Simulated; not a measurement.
**MgO: Sr on a Mg site**

All numbers are calculated (PBE, no spin polarisation, no spin-orbit coupling; PAW set soft_2, 420 eV, k-mesh 2×2×2), not measured.

The relaxed host crystal (Kohn–Sham gap 4.46 eV):

```
Mg O
1.0
     0.00000    2.12679    2.12679
     2.12679    0.00000    2.12679
     2.12679    2.12679    0.00000
Mg O
1 1
Direct
  0.00000 0.00000 0.00000
  0.50000 0.50000 0.50000
```

Supercell of 54 atoms, rows of the matrix [[3,0,0],[0,3,0],[0,0,3]] times the cell vectors; Sr on a Mg site at (0.000, 0.000, 0.000) in fractions of the cell above. Atoms are relaxed at the host's cell.

Distances from the Sr atom (Å), by shell of the perfect crystal:

| shell | perfect crystal | relaxed, charge 0 |
| --- | --- | --- |
| 6 O | 2.13 | 2.30 |
| 12 Mg | 3.01 | 3.05 |

```json
{"charge": "0", "gap of the cell on the mesh (eV)": "4.51", "carriers": "none in the bands"}
```

On this mesh the host's own supercell has a gap of 4.46 eV.

Formation energy of the neutral defect: 2.58 eV, taking atoms from and to the elements' standard states (no corrections for gases), so it belongs to those chemical potentials alone.

Relaxed cell at charge 0:

```
MgO Sr_Mg charge 0
1.0
     0.0000    6.3804    6.3804
     6.3804    0.0000    6.3804
     6.3804    6.3804    0.0000
Sr Mg O
1 26 27
Direct
  0.0000 0.3333 0.3333
  0.0000 0.3333 0.6716
  0.0000 0.3333 0.9950
  0.0000 0.6716 0.3333
  0.9991 0.6670 0.6670
  0.0000 0.6716 0.9950
  0.0000 0.9950 0.3333
  0.0000 0.9950 0.6716
  0.0009 0.9997 0.9997
  0.3383 0.3333 0.3333
  0.3336 0.3324 0.6670
  0.3383 0.3333 0.9950
  0.3336 0.6670 0.3324
  0.3336 0.6670 0.6670
  0.3353 0.6686 0.9981
  0.3383 0.9950 0.3333
  0.3353 0.9981 0.6686
  0.3353 0.9981 0.9981
  0.6617 0.3333 0.3333
  0.6617 0.3333 0.6716
  0.6664 0.3342 0.9997
  0.6617 0.6716 0.3333
  0.6647 0.6686 0.6686
  0.6647 0.6686 0.9981
  0.6664 0.9997 0.3342
  0.6647 0.9981 0.6686
  0.6664 0.9997 0.9997
  0.1800 0.1533 0.1533
  0.1800 0.1533 0.5133
  0.1667 0.1667 0.8333
  0.1800 0.5133 0.1533
  0.1666 0.5000 0.5000
  0.1666 0.5000 0.8335
  0.1667 0.8333 0.1667
  0.1666 0.8335 0.5000
  0.1667 0.8333 0.8333
  0.4999 0.1667 0.1667
  0.5000 0.1667 0.5000
  0.5000 0.1667 0.8333
  0.5000 0.5000 0.1667
  0.5001 0.5000 0.5000
  0.5000 0.5000 0.8333
  0.5000 0.8333 0.1667
  0.5000 0.8333 0.5000
  0.5000 0.8333 0.8333
  0.8334 0.1667 0.1667
  0.8200 0.1533 0.5133
  0.8334 0.1667 0.8332
  0.8200 0.5133 0.1533
  0.8200 0.5133 0.5133
  0.8333 0.5000 0.8333
  0.8334 0.8332 0.1667
  0.8333 0.8333 0.5000
  0.8333 0.8333 0.8333
```

Caveats: semilocal functionals make gaps too small, which shifts levels too; small supercell, so energies and levels can be off by tenths of an eV; the atoms kept the symmetry of the start, so a distorted state could lie lower.

Strontium replaces magnesium isovalently: both are group 2 metals that give up their outer s electrons to oxygen, so no carriers appear and the gap isn't narrowed, at 4.51 eV against 4.46 eV in the host. The small widening probably reflects compression of the surrounding lattice at fixed cell volume rather than a distinct electronic effect of Sr.

The main response is elastic. Sr²⁺ has two more occupied electron shells than Mg²⁺ and is much larger, so it pushes the six neighbouring oxygens out from 2.13 to 2.30 Å, while the nearest Mg shell moves far less. Even so, the Sr–O contacts remain well short of those in rock-salt SrO, leaving the dopant under strong compression.

Because MgO and SrO have similar heats of formation per formula unit, the elemental references largely cancel, which suggests that the 2.58 eV cost is mostly size misfit. This fits the known poor mutual solubility of the two oxides, although an actual solubility limit would require equilibrium with SrO and the free energy of mixing.

Timing: 4 of the runs behind this (inputs of 2 to 54 atoms) needed 0.51 to 29 s of wall time each, on 8 threads of Arm Neoverse V2. Among them: PBE cell relaxation (2 atoms), 1.4 s; PBE single point (54 atoms), 3.3 s; PBE relaxation (54 atoms), 29 s. Launch command: `dft run input.yaml --threads 8 --pin off --max-ram 16384MiB --backend cpu --events-out ev --progress --plain --runs-dir out`. The times give a sense of scale, and aren't a controlled comparison. The machines were shared, so the times are rough. The program was a development build.
